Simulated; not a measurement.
# YSi (Cmcm): further runs

The runs below take YSi through band structure, phonons, single point, equation of state, with PBE+U, PBEsol, r2SCAN, PBE.

Everything below comes from runs of the program. Logs are shortened: lines on timing, memory, paths and dates and some standing lists are left out, and cuts for length are marked.

### Step 1. The structure

The structure is orthorhombic, space group Cmcm (No. 63). Conventional cell: a = 4.287 Å, b = 10.568 Å, c = 3.834 Å, α = 90.00°, β = 90.00°, γ = 90.00°. Y (site symmetry m2m) has 7 Si at 2.96 to 3.13 Å as nearest neighbours. Around Si (site symmetry m2m) lie 2 Si at 2.49 Å.

The cell is a database's computed one.

### Step 2. Band structure, PBE+U

input.yaml reads:

```yaml
crystal:
  lattice:
    - [2.1432990152, -5.2837738283, 0.0]
    - [2.1432990152, 5.2837738283, 0.0]
    - [0.0, 0.0, 3.83365494]
  atoms:
    - { symbol: "Y", position: [0.85937218, 0.14062782, 0.25] }
    - { symbol: "Y", position: [0.14062782, 0.85937218, 0.75] }
    - { symbol: Si, position: [0.57552388, 0.42447612, 0.25] }
    - { symbol: Si, position: [0.42447612, 0.57552388, 0.75] }
hamiltonian:
  xc: pbe
  pseudopotentials: { kind: paw }
  hubbard: { sites: [{ species: "Y", l: d, u_eff: 8.0 }] }
kpoints:
  mp_grid: { grid: [7, 7, 7] }
  band_path:
    path:
      - [[0.0, 0.0, 0.0], [0.2911355301, 0.2911355301, 0.0], [0.0, 0.5, 0.0], [0.0, 0.5, 0.5], [0.2911355301, 0.2911355301, 0.5], [0.0, 0.0, 0.5], [0.0, 0.0, 0.0], [-0.5, 0.5, 0.0], [-0.2911355301, 0.7088644699, 0.0], [-0.2911355301, 0.7088644699, 0.5], [-0.5, 0.5, 0.5], [-0.5, 0.5, 0.0]]
      - [[0.0, 0.0, 0.5], [-0.5, 0.5, 0.5]]
    npoints: 14
scf:
  occupations: { method: fermi_dirac, width: 0.05 }
  n_extra_bands: 10
output:
  forces: true
  stress: true
  eigenvalues: true
  fatbands: false
```

Potentials or basis: built-in PAW.

Command:

```
$ dft run input.yaml --threads 2 --pin off --max-ram 5120MiB --backend cpu --events-out ev --progress --plain --runs-dir out
```

Standard output:

```text
Warning: RAYON_NUM_THREADS=2 ignored (pool sized by the plan → 2); use --threads N
Y: projections on atomic orbitals take those of the free atom [Ar 3d10] 4s2 4p6 4d1 5s2, of charge +0.00 (hamiltonian.pseudopotentials.projection_atoms); the dataset's partial waves leave at most 3.7e-6 of an orbital's norm unspanned inside its sphere
Si: projections on atomic orbitals take those of the free atom [Ne] 3s2 3p2, of charge +0.00 (hamiltonian.pseudopotentials.projection_atoms); the dataset's partial waves leave at most 6.1e-8 of an orbital's norm unspanned inside its sphere
scf.n_extra_bands = 10 over 15 filled bands (N_el = 30.0): the run solves 25 bands
Engine: dft, x86_64-unknown-linux-gnu
Pseudopotentials: kind: paw
Pseudopotential: Y, paw, valence charge 11, recommended cutoff 420 eV (normal), Y.paw
Pseudopotential: Si, paw, valence charge 4, recommended cutoff 420 eV (normal), Si.paw
Functional definition: PBE
  parameter kappa = 0.804
  parameter beta = 0.06672455060314922
  exchange = pbe_x(kappa = kappa, mu = beta*pi^2/3)
  correlation = pbe_c(beta = beta)
Crystal: 4 atoms, lattice volume = 86.830 Å³
Basis set: ecut = 420 eV, 1711 PW (Γ), exchange–correlation on 80×80×54 points (8 copies of the dense FFT grid, shifted against one another)
Bands: 25, of which v1, the nominal top of the filled ones, is band 15 counted from 1 (14 counted from 0)
Symmetry: 8 space group operations
Space group: Cmcm (ITA 63), of the structure as read, at distance tolerance 4.4e-5 Å
k-points: 64 of 343
Non-local potential: Y, projectors of the file, l = 0: 3, l = 1: 2, l = 2: 2, l = 3: 1
Non-local potential: Si, projectors of the file, l = 0: 2, l = 1: 2, l = 2: 2
PAW form: soft (Blöchl's): semilocal exchange-correlation on the pseudo side does not see the compensation charge
PAW one-centre angular grid: Y, 590 points (default); XC on 64 Gauss nodes
PAW one-centre angular grid: Si, 110 points (default); XC on 64 Gauss nodes
Initial density: superposition of atomic densities (chi_scale 0.1, normalization cell, long waves of neutral atoms under a Hubbard term (reshape's long-wave potential 0.00 eV rms, cloud 3.01 Å wide))
Initial wavefunctions: pseudopotential atomic-orbital guess
Functional: x = pbe(κ = 0.804, μ = 0.2195149727645171), c = pbe(β = 0.06672455060314922)
SCF iter   1: F=—  HF=-8960.375791 eV  |F-HF|=—  |Δ(HF+E_count)|=         —  Δρ=4.22e-2  dr2=4.15e0  ethr=3.10e-3  ⟨swp⟩=5.8  Hψ=8002  notcnv=0  defer=26
preconditioner: auto → Kerker (q_TF=auto, 2.285 Å⁻¹)  [metal: Δε(μ)=0.018 eV  Ē_g=8.377 eV  σ=0.050 eV  W_gap=0.09  n_scr=20 (ndim 8)  ℏωp=14.9 eV  f_vac=0.000  D(μ)=2.48/eV (n_scr^D=12)]
SCF iter   2: F=—  HF=-8959.620752 eV  |F-HF|=—  |Δ(HF+E_count)|=   7.55e-1  Δρ=2.48e-2  dr2=1.29e0  ethr=3.10e-3  ⟨swp⟩=3.2  Hψ=3001  notcnv=0  defer=208
SCF iter   3: F=—  HF=-8959.513946 eV  |F-HF|=—  |Δ(HF+E_count)|=   1.07e-1  Δρ=5.35e-3  dr2=3.81e-2  ethr=3.10e-3  ⟨swp⟩=3.1  Hψ=2671  notcnv=0  defer=209
SCF iter   4: F=—  HF=-8959.527577 eV  |F-HF|=—  |Δ(HF+E_count)|=   1.36e-2  Δρ=1.28e-3  dr2=1.72e-3  ethr=1.27e-4  ⟨swp⟩=2.7  Hψ=2958  notcnv=0  defer=194
SCF iter   5: F=—  HF=-8959.527750 eV  |F-HF|=—  |Δ(HF+E_count)|=   1.73e-4  Δρ=4.03e-4  dr2=1.75e-4  ethr=5.73e-6  ⟨swp⟩=2.0  Hψ=1844  notcnv=0  defer=194
SCF iter   6: F=—  HF=-8959.527871 eV  |F-HF|=—  |Δ(HF+E_count)|=   1.21e-4  Δρ=1.36e-4  dr2=2.53e-5  ethr=5.85e-7  ⟨swp⟩=2.0  Hψ=1826  notcnv=0  defer=194
SCF iter   7: F=—  HF=-8959.527886 eV  |F-HF|=—  |Δ(HF+E_count)|=   1.54e-5  Δρ=4.60e-5  dr2=2.68e-6  ethr=8.43e-8  ⟨swp⟩=2.0  Hψ=1858  notcnv=0  defer=194
SCF iter   8: F=-8959.527887 eV  HF=-8959.527887 eV  |F-HF|=1.74e-9  |Δ(HF+E_count)|=   4.91e-7  Δρ=7.80e-6  dr2=7.53e-8  ethr=3.33e-10  ⟨swp⟩=10.2  Hψ=9325  notcnv=0
SCF 1 converged in 8 iterations: F = -8959.527887 eV  dr2 = 7.53e-8
NSCF: frozen V_eff on 170 k-points
SCF converged after 8 iterations
Free energy (F): -8959.527887 eV
Harris-Foulkes:  -8959.527887 eV  (|F-HF|=1.74e-9)
Internal energy: -8959.507497 eV  (E = F + TS)
E sigma→0 (E₀):  -8959.517692 eV
Entropy (-TS):   -0.020389 eV (-5.097 meV/atom)
Fermi energy:    12.183140 eV
--- Per-component energies (eV) ---
  E_band       = -174.294278
  E_kinetic    = 693.434550
  E_local      = -1175.553317  (includes V_loc(G=0)·N_el)
  E_nonlocal   = 151.403693
  E_hartree    = 377.414254
  E_xc         = -460.739845
  E_vxc        = -496.382190  (∫ρ·V_xc dr)
  E_hubbard    = 11.403993  (on-site DFT+U / exact-exchange correction)
  E_vhub       = 8.861302  (the Hubbard potential's part of the band-sum identity)
  E_paw        = -6675.850249  (= ΣΔE_a)
  E_vpaw       = -110.883010  (= ΣTr[D̂ρ^β])
  E_aug_tail   = 0.000018  (compensation charges beyond the density's cutoff)
  E_ewald      = -1881.020594
  E_smearing   = -0.020389  (= −TS)
  E_closure    = -0.000000  (closes the sum)
  Σ components = -8959.527887   (vs F -8959.527887, Δ=0.00e0)
--- Forces (eV/Å), atoms counted from 1 ---
  atom   1  Y      0.00000000     0.26430152     0.00000000
  atom   2  Y      0.00000000    -0.26430152     0.00000000
  atom   3  Si     0.00000000    -0.44122179     0.00000000
  atom   4  Si     0.00000000     0.44122179     0.00000000
  max |Σ_I F_I| component: 0.00e0 eV/Å
--- Stress (GPa, compression-positive) ---
       11.759708       0.000000       0.000000
        0.000000      12.925066       0.000000
        0.000000       0.000000      12.305906
  P = ⅓ Tr σ = 12.3302 GPa (123.302 kbar)
--- Band table (eV; the first three rows and the last of 64) ---
  k-point 0: bands = ["-32.7640", "-32.6931", "-12.9376", "-12.7033", "-12.6931", "-12.6194", "-12.5640", "-12.5411", "0.7338", "5.8297", "7.9580", "9.2520", "9.7000", "11.4199", "12.2487", "12.3808", "14.2496", "14.4824", "14.5508", "14.7342", "14.7656", "15.5345", "15.8025", "16.1293", "16.3323"]
  k-point 1: bands = ["-32.7602", "-32.7000", "-12.9087", "-12.7168", "-12.6868", "-12.6204", "-12.5812", "-12.5786", "0.9673", "5.8674", "8.1713", "8.5069", "9.2661", "11.6739", "12.3578", "12.4890", "13.3605", "13.6736", "14.7216", "15.4065", "15.4173", "15.7266", "15.9532", "16.2020", "17.3637"]
  k-point 2: bands = ["-32.7417", "-32.7097", "-12.8401", "-12.7498", "-12.6761", "-12.6707", "-12.6246", "-12.6201", "1.6506", "5.4156", "7.6459", "8.7035", "9.3386", "10.7586", "11.2733", "12.4453", "13.2093", "14.0768", "14.8314", "15.9438", "16.1328", "16.1658", "16.2680", "16.8346", "17.4159"]
  k-point 63: bands = ["-32.6868", "-32.6843", "-12.9325", "-12.9195", "-12.6593", "-12.6240", "-12.6000", "-12.5848", "3.0095", "4.1937", "6.8059", "8.0092", "9.7459", "10.2253", "11.8229", "12.4669", "13.8480", "14.0049", "14.3232", "14.7561", "15.6471", "16.0050", "17.1201", "17.3690", "18.3221"]
Occupation matrices written to <dir>
```

It took 24 s on 2 threads of Intel Xeon at 2.50GHz (Skylake/Cascade Lake), shared host; peak memory 0.63 GiB.

Results:

```
Free energy            : -8959.5279 eV
Pressure               : 12.3 GPa
Largest force          : 0.441 eV/Å
Band gap on the k mesh : none (metal or under the smearing width)
```

Forces in eV/Å, atoms in the order of the input:
```
Y    0.000  0.264  0.000
Y    0.000 -0.264  0.000
Si   0.000 -0.441  0.000
Si   0.000  0.441  0.000
```

Levels at the corners of the path, in eV from the Fermi level:
| point | band 13 | band 14 | band 15 | band 16 | band 17 | band 18 |
| --- | --- | --- | --- | --- | --- | --- |
| Γ | -2.48 | -0.76 | 0.07 | 0.20 | 2.07 | 2.30 |
| X | -2.58 | -2.50 | 0.23 | 0.38 | 0.82 | 1.76 |
| S | -2.88 | -2.08 | 0.25 | 0.38 | 1.14 | 2.42 |
| R | -3.19 | -3.19 | -0.43 | -0.43 | 2.63 | 2.63 |
| A | -3.35 | -3.35 | 0.08 | 0.08 | 1.72 | 1.72 |
| Z | -2.43 | -2.43 | -1.31 | -1.31 | 1.99 | 1.99 |
| Γ | -2.48 | -0.76 | 0.07 | 0.20 | 2.07 | 2.30 |
| Y | -2.40 | -0.91 | -0.78 | 0.89 | 1.64 | 1.67 |
| X1 | -2.58 | -2.50 | 0.23 | 0.38 | 0.82 | 1.76 |
| A1 | -3.35 | -3.35 | 0.08 | 0.08 | 1.72 | 1.72 |
| T | -2.21 | -2.21 | 0.04 | 0.04 | 1.92 | 1.92 |
| Y | -2.40 | -0.91 | -0.78 | 0.89 | 1.64 | 1.67 |
| Z | -2.43 | -2.43 | -1.31 | -1.31 | 1.99 | 1.99 |
| T | -2.21 | -2.21 | 0.04 | 0.04 | 1.92 | 1.92 |

Eigenvalues of the final occupation matrices:
```tsv
site	spin	trace	eigenvalues
site 1	1	0.87	0.14 0.14 0.16 0.21 0.23
site 2	1	0.87	0.14 0.14 0.16 0.21 0.23
```

Caveat: U without spin polarisation on a metal has little footing; the U is typed as a test and isn't derived for this compound.

### Step 3. Phonons, PBEsol

input.yaml reads:

```yaml
crystal:
  lattice:
    - [2.1432990152, -5.2837738283, 0.0]
    - [2.1432990152, 5.2837738283, 0.0]
    - [0.0, 0.0, 3.83365494]
  atoms:
    - { symbol: "Y", position: [0.85937218, 0.14062782, 0.25] }
    - { symbol: "Y", position: [0.14062782, 0.85937218, 0.75] }
    - { symbol: Si, position: [0.57552388, 0.42447612, 0.25] }
    - { symbol: Si, position: [0.42447612, 0.57552388, 0.75] }
hamiltonian:
  xc: pbesol
  pseudopotentials: { kind: paw }
kpoints:
  mp_grid: { grid: [6, 6, 6] }
scf:
  occupations: { method: fermi_dirac, width: 0.05 }
phonons:
  method: dfpt
```

Potentials or basis: built-in PAW.

Command:

```
$ dft run input.yaml --threads 2 --pin off --max-ram 5120MiB --backend cpu --events-out ev --progress --plain --runs-dir out
```

Standard output:

```text
Warning: RAYON_NUM_THREADS=2 ignored (pool sized by the plan → 2); use --threads N
zone centre: on kpoints.mp_grid the ground state, and the responses unless they are solved on pairs of k-points, stand on 52 of the mesh's 216 k-points, reduced under 4 symmetry operations, with k and −k counted as one. Each operation leaves every solved displacement unchanged or reverses it
[... 4 set-up lines as earlier in the session ...]
Functional definition: PBEsol
  exchange = pbesol_x
  correlation = pbesol_c
Crystal: 4 atoms, lattice volume = 86.830 Å³
Basis set: ecut = 420 eV, 1711 PW (Γ), exchange–correlation on 80×80×60 points (8 copies of the dense FFT grid, shifted against one another)
Bands: 19, of which v1, the nominal top of the filled ones, is band 15 counted from 1 (14 counted from 0)
[... 1 set-up line as earlier in the session ...]
k-points: 52 of 216 (irreducible under 4 space group operations, time reversal used)
[... 3 set-up lines as earlier in the session ...]
PAW frozen core: Y, regenerated for the run's functional, and the local potential with it (the file was generated under x = pbe(κ = 0.804, μ = 0.2195149727645171), c = pbe(β = 0.06672455060314922))
PAW frozen core: Si, regenerated for the run's functional, and the local potential with it (the file was generated under x = pbe(κ = 0.804, μ = 0.2195149727645171), c = pbe(β = 0.06672455060314922))
[... 2 set-up lines as earlier in the session ...]
Initial density: superposition of atomic densities (neutral atoms: chi_scale 0, normalization atom), corrected by the library's trained network
[... 1 set-up line as earlier in the session ...]
Functional: x = pbesol(κ = 0.804, μ = 0.12345679012345678), c = pbesol(β = 0.046)
SCF iter   1: F=—  HF=-8836.813049 eV  |F-HF|=—  |Δ(HF+E_count)|=         —  Δρ=2.89e-3  dr2=1.09e-2  ethr=1.77e-3  ⟨swp⟩=5.9  Hψ=5106  notcnv=0
preconditioner: auto → Kerker (q_TF=auto, 2.285 Å⁻¹)  [metal: Δε(μ)=0.032 eV  Ē_g=5.532 eV  σ=0.050 eV  W_gap=0.16  n_scr=20 (ndim 8)  ℏωp=14.9 eV  f_vac=0.000  D(μ)=3.66/eV (n_scr^D=26)]
SCF iter   2: F=—  HF=-8836.810393 eV  |F-HF|=—  |Δ(HF+E_count)|=   2.66e-3  Δρ=1.65e-3  dr2=3.52e-3  ethr=3.64e-5  ⟨swp⟩=2.2  Hψ=1942  notcnv=0
SCF iter   3: F=—  HF=-8836.809836 eV  |F-HF|=—  |Δ(HF+E_count)|=   5.58e-4  Δρ=2.52e-4  dr2=9.68e-5  ethr=1.17e-5  ⟨swp⟩=2.0  Hψ=1278  notcnv=0
SCF iter   4: F=—  HF=-8836.809816 eV  |F-HF|=—  |Δ(HF+E_count)|=   1.91e-5  Δρ=7.83e-5  dr2=8.73e-6  ethr=3.23e-7  ⟨swp⟩=2.8  Hψ=1647  notcnv=0
SCF iter   5: F=—  HF=-8836.809812 eV  |F-HF|=—  |Δ(HF+E_count)|=   4.12e-6  Δρ=1.50e-5  dr2=2.32e-7  ethr=2.91e-8  ⟨swp⟩=2.5  Hψ=1539  notcnv=0
SCF iter   6: F=—  HF=-8836.809813 eV  |F-HF|=—  |Δ(HF+E_count)|=   7.49e-7  Δρ=2.50e-6  dr2=5.61e-9  ethr=7.73e-10  ⟨swp⟩=2.2  Hψ=1387  notcnv=0
SCF iter   7: F=—  HF=-8836.809813 eV  |F-HF|=—  |Δ(HF+E_count)|=  4.57e-10  Δρ=6.45e-7  dr2=4.01e-10  ethr=1.87e-11  ⟨swp⟩=2.7  Hψ=1779  notcnv=0
SCF iter   8: F=—  HF=-8836.809813 eV  |F-HF|=—  |Δ(HF+E_count)|=  4.00e-11  Δρ=1.76e-7  dr2=3.40e-11  ethr=1.34e-12  ⟨swp⟩=2.2  Hψ=1267  notcnv=0
SCF iter   9: F=-8836.809813 eV  HF=-8836.809813 eV  |F-HF|=0.00e0  |Δ(HF+E_count)|=  7.28e-12  Δρ=3.80e-8  dr2=1.68e-12  ethr=1.00e-12  ⟨swp⟩=5.0  Hψ=3962  notcnv=0
the search or the solves at the SCF's close seem to have found levels that the self-consistency loop had missed (the run counts 1). By its estimate they hold under 1e-12 electrons; where the run keeps them, the occupations were computed again with them
SCF 1 converged in 9 iterations: F = -8836.809813 eV  dr2 = 1.68e-12
DFPT response loops at Γ: preconditioner auto → Kerker (q_TF=auto, 2.285 Å⁻¹) (partly filled bands, converged f_vac=0.000); β = 1.00, the filter's whole step (`scf.mixing.beta` (0.50) is not read by the response loops under this deck's `scf.mixing.preconditioner`; to damp them name `kerker` or `kerker_dos`, under which they read `scf.mixing.beta`, and type it under 1.00, their step now; both keys bind the ground state too); Broyden in place of MSR1
SCF converged after 9 iterations
Free energy (F): -8836.809813 eV
Harris-Foulkes:  -8836.809813 eV  (|F-HF|=0.00e0)
Internal energy: -8836.781334 eV  (E = F + TS)
E sigma→0 (E₀):  -8836.795573 eV
Entropy (-TS):   -0.028479 eV (-7.120 meV/atom)
Fermi energy:    10.344408 eV
--- Per-component energies (eV) ---
  E_band       = -175.834214
  E_kinetic    = 693.751333
  E_local      = -1191.403307  (includes V_loc(G=0)·N_el)
  E_nonlocal   = 153.800879
  E_hartree    = 387.770506
  E_xc         = -455.555537
  E_vxc        = -493.692071  (∫ρ·V_xc dr)
  E_paw        = -6544.485297  (= ΣΔE_a)
  E_vpaw       = -113.832066  (= ΣTr[D̂ρ^β])
  E_aug_tail   = 0.000016  (compensation charges beyond the density's cutoff)
  E_ewald      = -1881.020594
  E_core_change = 0.360667  (= ΣΔE_core)
  E_smearing   = -0.028479  (= −TS)
  E_closure    = 0.000000  (closes the sum)
  Σ components = -8836.809813   (vs F -8836.809813, Δ=0.00e0)
--- Band table (eV; the first three rows and the last of 52) ---
  k-point 0: bands = ["-31.7614", "-31.7011", "-12.0472", "-11.8601", "-11.7891", "-11.7823", "-11.6362", "-11.6124", "-0.0031", "4.4139", "7.5633", "8.0273", "8.7322", "9.1008", "10.5725", "11.1259", "12.1284", "12.9517", "12.9532"]
  k-point 1: bands = ["-31.7548", "-31.7026", "-12.0159", "-11.8492", "-11.8252", "-11.7817", "-11.6738", "-11.6594", "0.2899", "4.4806", "7.1514", "7.8033", "8.0023", "10.1338", "10.2873", "10.3081", "11.7657", "12.5568", "12.9545"]
  k-point 2: bands = ["-31.7387", "-31.7085", "-11.9330", "-11.8880", "-11.8233", "-11.8020", "-11.7842", "-11.7261", "1.1280", "3.8630", "6.5257", "8.0145", "8.2489", "8.9768", "9.2343", "10.1593", "12.5451", "12.6387", "13.2399"]
  k-point 51: bands = ["-31.7210", "-31.7210", "-12.0548", "-12.0548", "-11.7986", "-11.7986", "-11.6610", "-11.6610", "2.6548", "2.6548", "6.5274", "6.5274", "8.7231", "8.7231", "10.3230", "10.3230", "11.9110", "11.9110", "12.3828"]
--- Phonons (Γ-DFPT): 6 representative perturbations + reference, on 52 of 216 k-points (Σ response iterations 18) ---
  k mesh reduced under 4 symmetry operations, with k and −k counted as one. Each operation leaves every solved displacement unchanged or reverses it
  ASR residual: 7.620e-5 → 0.000e0 eV/Å²; symmetrization residual: 1.906e-5 eV/Å²
  ASR residual per site (eV/Å²): 7.62e-5 7.62e-5 1.48e-5 1.48e-5
  Γ frequencies (cm⁻¹): 0.00 0.00 0.00 144.17 151.16 164.65 222.76 242.53 258.30 278.64 331.81 335.89
  non-analytic LO–TO correction: not included (Born effective charges unavailable; polar crystals: no LO–TO splitting at Γ)
```

second_order_force_constants.tsv:

```text
# format = dft-second-order-force-constants/2
# a1_ang = 2.1432990152e0 -5.2837738283e0 0e0
# a2_ang = 2.1432990152e0 5.2837738283e0 0e0
[... 36 lines left out ...]
1	0	0	0	0	0	-1.4698477437674455e0	-1.1555579666323415e-33	0e0	1.1555579666323415e-33	-2.7992163951737155e0	0e0	0e0	0e0	-1.751710213200397e0
1	1	0	0	0	1	7.563645178419068e0	7.703719777548943e-33	-0e0	7.703719777548943e-33	6.693811291822843e0	-0e0	-0e0	-0e0	6.368227621858574e0
[... 8 lines left out ...]
3	2	0	0	0	2	-4.4990373130604056e-2	2.2725973343769383e-32	0e0	-2.2725973343769383e-32	-3.6384847987421534e0	0e0	0e0	0e0	-3.4152382930187617e0
3	3	0	0	0	3	6.138787807782227e0	1.3866695599588098e-32	-0e0	1.3866695599588098e-32	7.533079695391281e0	-0e0	-0e0	-0e0	8.03175570167694e0
```

Wall time 67 s (2 threads of Intel Xeon at 2.50GHz (Skylake/Cascade Lake), shared host); peak memory 0.68 GiB.

Results:

| Item | Value |
| --- | --- |
| Free energy | -8836.8098 eV |
| Band gap on the k mesh | none (metal or under the smearing width) |
| Highest phonon frequency at Γ | 336 cm⁻¹ |

Phonon frequencies in cm⁻¹ (negative: imaginary):
```
              q point                                frequencies
(0.000, 0.000, 0.000)  0 0 0 144 151 165 223 243 258 279 332 336
```

Caveat: the PAW data sets come from PBE, with cores solved anew for the run's functional, which leaves a small shift of forces and pressure.

[end of part 1 of 2]
